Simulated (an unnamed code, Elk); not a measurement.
## Band table of Sb

```xyz
1
Lattice="0.0000 2.3127 2.3127 2.3127 0.0000 2.3127 2.3127 2.3127 0.0000" Properties=species:S:1:pos:R:3 pbc="T T T"
Sb    0.0000    0.0000    0.0000
```

The cell comes from COD entry 9013009, which wasn't checked; take it as a given geometry. The listed cell was then made from it by scaling, straining or moving an atom.

No spin–orbit coupling, which matters for the heavy atoms here.

These are results of DFT, PBE, all-electron APW+lo, Dirac cores, scalar-relativistic bands in Elk 11.2.3 with local patches, not measurements.

The runs use a Γ-centred 11×11×11 k mesh, Fermi–Dirac smearing of 0.0544 eV, R·Kmax = 8 on the mean sphere radius, lmax = 10, no spin polarisation; the unnamed code's LAPW agrees with Elk's plain run of this crystal in finding no gap (where the two part, Elk's levels and gaps are left out).

Path points, in fractions of the reciprocal vectors: Γ (0.000, 0.000, 0.000), X (0.500, 0.000, 0.500), U (0.625, 0.250, 0.625), K (0.375, 0.375, 0.750), L (0.500, 0.500, 0.500), W (0.500, 0.250, 0.750). Levels in eV from the Fermi level; bands 6 to 12, counted from the lowest band of the run. The gap is zero.

```
# k(1/Å) point b6 b7 b8 b9 b10 b11 b12
0.000 Γ -13.58 6.04 6.04 6.04 10.85 10.95 10.95
0.194 - -13.43 5.39 5.39 5.45 9.19 11.82 11.82
0.388 - -12.99 4.08 4.14 4.14 7.78 10.40 13.71
0.582 - -12.27 2.31 2.90 2.90 6.65 7.95 15.91
0.776 - -11.26 0.24 1.86 1.86 5.78 6.20 18.00
0.970 - -9.98 -1.97 1.09 1.09 5.10 5.17 19.89
1.164 - -8.51 -4.07 0.61 0.61 4.51 4.81 21.78
1.358 X -7.45 -5.35 0.45 0.45 4.32 4.69 23.19
1.519 - -7.41 -5.24 -0.49 0.55 4.55 5.72 21.34
1.679 - -7.36 -4.91 -2.05 0.86 4.82 8.03 19.22
1.839 U -7.47 -4.37 -3.28 1.37 5.24 10.72 17.30
2.005 - -7.59 -4.26 -3.18 0.77 6.40 11.62 14.80
2.171 - -7.68 -4.33 -2.57 -0.24 8.46 11.61 13.11
2.338 - -7.68 -4.33 -2.57 -0.24 8.46 11.61 13.11
2.504 - -7.59 -4.26 -3.18 0.77 6.40 11.62 14.80
2.671 K -7.47 -4.37 -3.28 1.37 5.24 10.72 17.30
2.851 - -8.14 -3.72 -3.52 2.14 5.92 13.95 15.40
3.031 - -9.29 -3.19 -2.42 3.10 6.82 13.80 13.98
3.211 - -10.51 -2.10 -1.10 4.16 7.96 12.45 12.57
3.391 - -11.59 -0.62 0.43 5.15 9.33 11.20 11.88
3.571 - -12.45 1.14 2.12 5.83 10.25 10.92 11.85
3.751 - -13.07 3.10 3.88 6.07 9.68 11.35 12.11
3.931 - -13.45 5.02 5.40 6.06 9.75 11.05 11.52
4.111 Γ -13.58 6.04 6.04 6.04 10.85 10.95 10.95
4.307 - -13.43 4.61 5.82 5.82 9.69 11.33 11.33
4.504 - -12.98 1.96 5.35 5.35 9.18 11.96 11.96
4.700 - -12.25 -0.74 4.85 4.85 8.91 11.41 11.41
4.896 - -11.24 -3.21 4.46 4.46 8.84 10.57 10.57
5.092 - -10.07 -5.28 4.21 4.21 8.94 10.01 10.01
5.288 L -9.32 -6.33 4.12 4.12 9.06 9.82 9.82
5.448 - -9.23 -6.23 3.22 3.82 8.54 9.50 10.54
5.608 - -8.97 -5.92 1.52 2.90 7.97 9.81 12.69
5.768 - -8.54 -5.41 -0.22 1.59 8.12 10.21 15.04
5.928 - -7.99 -4.73 -1.77 0.21 8.69 10.73 14.05
6.088 - -7.43 -3.95 -2.95 -1.03 9.50 11.36 12.58
6.248 W -7.15 -3.44 -3.44 -1.70 10.09 11.78 11.78
6.418 - -7.20 -4.26 -2.42 -1.47 8.73 9.34 14.47
6.588 - -7.31 -4.86 -1.27 -0.84 6.74 7.20 17.42
6.758 - -7.41 -5.23 -0.14 -0.02 5.07 5.47 20.61
6.928 X -7.45 -5.35 0.45 0.45 4.32 4.69 23.19
```

Wall-clock times: unnamed code, 7.5 s, on one thread of Arm Neoverse V1 or Arm Neoverse V2 (where recorded). The times give a sense of scale. Some hosts were shared, and the unnamed code was a development build.
